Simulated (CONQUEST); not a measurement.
TaS2:

```
CELL_PARAMETERS angstrom
3.33852 0.00000 0.00000
0.00000 5.78249 0.00000
0.00000 0.00000 12.55107
ATOMIC_POSITIONS crystal
Ta 0.00000 0.00000 0.25000
Ta 0.50000 0.50000 0.25000
Ta 0.00000 0.00000 0.75000
Ta 0.50000 0.50000 0.75000
S 0.00000 0.66667 0.62653
S 0.50000 0.16667 0.62653
S 0.00000 0.33333 0.12653
S 0.50000 0.83333 0.12653
S 0.00000 0.33333 0.37347
S 0.50000 0.83333 0.37347
S 0.00000 0.66667 0.87347
S 0.50000 0.16667 0.87347
```

The cell is a database's computed one.

| Property | Result |
| --- | --- |
| Program | CONQUEST 1.3 |
| Task | single point |
| Functional | PBE |
| Potentials or basis | PseudoDojo NC PBE, DZP, grid cutoff 120 Ha |
| k mesh | 8 × 5 × 3 |
| Occupations | fermi-dirac, width 0.05 eV |
| Spin | no spin polarisation |

On this cell: pressure 2.4 GPa; largest force 0.474 eV/Å; band gap on the k mesh none (metal or under the smearing width).

The same run follows on a disturbed copy (atoms moved at random, drawn with an rms of 0.05 Å):

```xyz
12
Lattice="3.3385 0.0000 0.0000 0.0000 5.7825 0.0000 0.0000 0.0000 12.5511" Properties=species:S:1:pos:R:3 pbc="T T T"
Ta    1.6548    2.8390    3.1167
Ta    3.3241    5.7302    3.1167
Ta    0.0248    0.0006    9.4228
Ta    1.6941    2.8918    9.4228
S     0.0218    3.8299    7.8511
S     1.6911    0.9387    7.8511
S     0.0295    2.0048    1.6249
S     1.6988    4.8961    1.6249
S     1.6673    4.8089    4.7003
S     3.3365    1.9177    4.7003
S     1.6315    0.9273   10.9713
S     3.3007    3.8185   10.9713
```

What changes?

The energy (extrapolated to zero smearing) moves by +23.4 meV/atom; pressure 2.9 GPa; largest force 1.814 eV/Å; band gap on the k mesh none (metal or under the smearing width).

Forces on the atoms (eV/Å):
```
Ta   0.471  1.307  1.166
Ta   0.471  1.307  1.166
Ta  -0.497 -0.488 -0.328
Ta  -0.497 -0.488 -0.328
S    0.057  0.209 -0.142
S    0.057  0.209 -0.142
S   -0.384 -0.918 -1.412
S   -0.384 -0.918 -1.412
S   -0.077 -0.397  0.228
S   -0.077 -0.397  0.228
S    0.425  0.289  0.501
S    0.425  0.289  0.501
```

Stress tensor (GPa, compression positive):
```
3.19 0.49 1.33
0.49 0.70 1.05
1.33 1.05 4.93
```

Caveats: the box holds several primitive cells, so bands are folded and the points are those of the box's own zone; the basis of atomic orbitals isn't converged, which shifts pressures, moduli and gaps; this functional lacks dispersion, which binds the layers, so the pressure and a relaxed spacing across them are unreliable (some runs).

Time and hardware: of two timed runs behind this (PBE single point), the shorter took 3.2 min of wall time and the longer 3.8 min, on one thread of Intel Xeon 6975P-C (Granite Rapids). Launch command: `Conquest`. The hosts were shared with other jobs.
